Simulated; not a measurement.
## A run on Zn₃CdS₄ that went wrong

Intended: Zn₃CdS₄, PBE, plane waves and PAW. The input:

```yaml
crystal:
  lattice:
    - [10.4143075379, 0.0, 0.0]
    - [0.0, 10.4143075379, 0.0]
    - [0.0, 0.0, 10.4143075379]
  atoms:
    - { symbol: Zn, position: [0.0, 0.5, 0.5] }
    - { symbol: Zn, position: [0.5, 0.0, 0.5] }
    - { symbol: Zn, position: [0.5, 0.5, 0.0] }
    - { symbol: Cd, position: [0.0, 0.0, 0.0] }
    - { symbol: S, position: [0.26268019, 0.26268019, 0.26268019] }
    - { symbol: S, position: [0.73731981, 0.73731981, 0.26268019] }
    - { symbol: S, position: [0.26268019, 0.73731981, 0.73731981] }
    - { symbol: S, position: [0.73731981, 0.26268019, 0.73731981] }
basis:
  ecutwfc: 420
kpoints:
  mp_grid: { grid: [2, 2, 2] }
hamiltonian:
  xc: pbe
scf:
  occupations: { method: gaussian, width: 0.1 }
  max_iter: 50
output:
  forces: true
  stress: true
  eigenvalues: true
```

Command:

```bash
dft run input.yaml --threads 2 --pin off --max-ram 4096MiB --backend cpu --events-out ev --progress --plain --runs-dir out
```

The program printed (HF is the Harris–Foulkes energy, dr2 the density residual in eV):

```text
Pseudopotential: Zn, paw, valence charge 12, recommended cutoff 420 eV (normal)
Pseudopotential: Cd, paw, valence charge 20, recommended cutoff 420 eV (normal)
Pseudopotential: S, paw, valence charge 6, recommended cutoff 420 eV (normal)
Crystal: 8 atoms, lattice volume = 1129.513 Å³
Basis set: ecut = 420 eV, 22119 PW (Γ), exchange–correlation on 144×144×144 points (8 copies of the dense FFT grid, shifted against one another)
Bands: 48, of which v1, the nominal top of the filled ones, is band 40 counted from 1 (39 counted from 0)
Symmetry: 24 space group operations
Space group: P-43m (ITA 215), of the structure as read, at distance tolerance 1.0e-4 Å
k-points: 4 of 8
Initial density: superposition of atomic densities, corrected by the library's trained network
SCF iter   1: HF=-21801.902966 eV  Δρ=5.05e-3  dr2=1.99e0
SCF iter   2: HF=-21802.081536 eV  Δρ=4.16e-3  dr2=9.32e-1
SCF iter   3: HF=-21801.868922 eV  Δρ=3.22e-3  dr2=3.02e-1
SCF iter   4: HF=-21801.837634 eV  Δρ=1.79e-3  dr2=1.94e-1
   ...
SCF iter  11: HF=-21801.809015 eV  Δρ=2.15e-5  dr2=3.61e-5
SCF iter  12: HF=-21801.809643 eV  Δρ=4.37e-6  dr2=5.48e-7
SCF iter  13: F=-21801.809643 eV  HF=-21801.809643 eV  Δρ=1.25e-6  dr2=6.62e-8
SCF 1 converged in 13 iterations: F = -21801.809643 eV  dr2 = 6.62e-8
SCF converged after 13 iterations
Free energy (F): -21801.809643 eV
E sigma→0 (E₀):  -21801.650170 eV
Entropy (-TS):   -0.318946 eV (-39.868 meV/atom)
Fermi energy:    -4.262096 eV
--- Forces (eV/Å), atoms counted from 1 ---
  atom   1  Zn     0.00000000     0.00000000    -0.00000000
  atom   2  Zn     0.00000000    -0.00000000     0.00000000
  atom   3  Zn     0.00000000     0.00000000     0.00000000
  atom   4  Cd     0.00000000    -0.00000000     0.00000000
  atom   5  S      0.00028333     0.00028333     0.00028333
  atom   6  S     -0.00028333    -0.00028333     0.00028333
  atom   7  S      0.00028333    -0.00028333    -0.00028333
  atom   8  S     -0.00028333     0.00028333    -0.00028333
--- Stress (GPa, compression-positive) ---
       -0.580383      -0.000000       0.000000
        0.000000      -0.580383       0.000000
       -0.000000       0.000000      -0.580383
  P = ⅓ Tr σ = -0.5804 GPa (-5.804 kbar)
```

Question: Which fault does the input hold?
A. A smearing wider than the gap allows
B. An atom left out of the cell, with fixed occupations
C. A charge on a gapped cell under fixed occupations
D. A relaxation cut at too few steps
E. Lattice vectors in bohr read as angstrom

Answer: E. Every length is 1.89 times too long, so the atoms are nearly free. The cure is the vectors in angstrom.

Mended input, as a difference (which also takes the mesh and smearing and iteration limit of the reference run):

```diff
 crystal:
   lattice:
-    - [10.4143075379, 0.0, 0.0]
-    - [0.0, 10.4143075379, 0.0]
-    - [0.0, 0.0, 10.4143075379]
+    - [5.51101202, 0.0, 0.0]
+    - [0.0, 5.51101202, 0.0]
+    - [0.0, 0.0, 5.51101202]
 kpoints:
-  mp_grid: { grid: [2, 2, 2] }
+  mp_grid: { grid: [6, 6, 6] }
 scf:
-  occupations: { method: gaussian, width: 0.1 }
-  max_iter: 50
+  occupations: { method: gaussian, width: 0.02 }
```

The mended run converges, with a pressure of 1.97 GPa, a largest force of 0.035 eV/Å, a gap on the mesh of 1.78 eV. The faulty run's energy lay 3.03 eV per atom higher.

Time of the mended run: 20 s on 2 threads of Arm Neoverse N1 (shared host), peak memory 0.46 GiB.